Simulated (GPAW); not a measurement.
Runs of GPAW 26.7.0 on PtSe2 (Sudovikovite). The structure is trigonal, space group P-3m1 (No. 164). The conventional cell has a = 3.724 Å, b = 3.724 Å, c = 5.062 Å, α = 90.00°, β = 90.00°, γ = 120.00°. Around Pt (site symmetry -3m) lie 6 Se at 2.49 Å. Se (site symmetry 3m) is surrounded by 3 Pt at 2.49 Å. 

| task | level | potentials or basis | spin | cell | cutoff (eV) | band path | band points | spin axis theta (degrees) | spin axis phi (degrees) | optimizer | gap on the mesh (eV) | pressure (GPa) | largest force (eV/Å) |
| --- | --- | --- | --- | --- | --- | --- | --- | --- | --- | --- | --- | --- | --- |
| band structure | M06-L | GPAW PAW data sets (gpaw-data 1.2.1), pw | SOC, no magnetisation | as given | 600 | GMKGALHA,LM,KH | 100 | 0 | 0 | - | - | (a) | 0.45 |
| band structure | WC | PAW data sets generated in the run's folder for this functional, pw | SOC, no magnetisation | as given | 600 | GMKGALHA,LM,KH | 100 | 0 | 0 | - | - | 2.8 | 0.45 |
| relaxation of cell and atoms | WC | PAW data sets generated in the run's folder for this functional, pw | off | relaxed | 600 | - | - | - | - | FIRE | none | 0.1 | - |
| phonons | PW91 | PAW data sets generated in the run's folder for this functional, pw | off | atoms relaxed | 510 | GMKGALHA,LM,KH | - | - | - | - | none | 3.9 | - |

Alike in all rows: k mesh 6 × 6 × 4; smearing fermi-dirac 0.05 eV.

Problem. Fill in the values left out.

Solution. (a) 8.6.

Caveats: spin-orbit coupling was added after a scalar SCF, so levels and gaps hold it while energy, forces, pressure and moments don't (some runs); this program's spin-orbit splittings come out too wide for heavy elements (some runs); the PAW data sets were made with another functional, which shifts forces and pressure a little (some runs); the real-space grid changes only in steps as the cell moves (some runs); the cell is more than 3 GPa from zero pressure, which shifts response properties (some runs); the cutoff is short for stress and forces, so pressures can be off by a GPa or more (some runs); phonon bands are interpolated from a small supercell (some runs).

A k mesh can miss the band edges, and rows without SOC leave out spin-orbit coupling on Pt, Se.

A gap of «none» marks a metal or a gap under the smearing width.

Runs at the PBE level aren't shown here.

Wall time of the runs: WC band structure (3 atoms), 1.9 min; M06-L band structure (3 atoms), 7.4 min; WC cell relaxation (3 atoms), 9.7 min; PW91 phonon run, 51 min. They ran on one thread of Arm Neoverse V1. Each time covers all that its run computed. The hosts were shared with other jobs, which can slow a run.
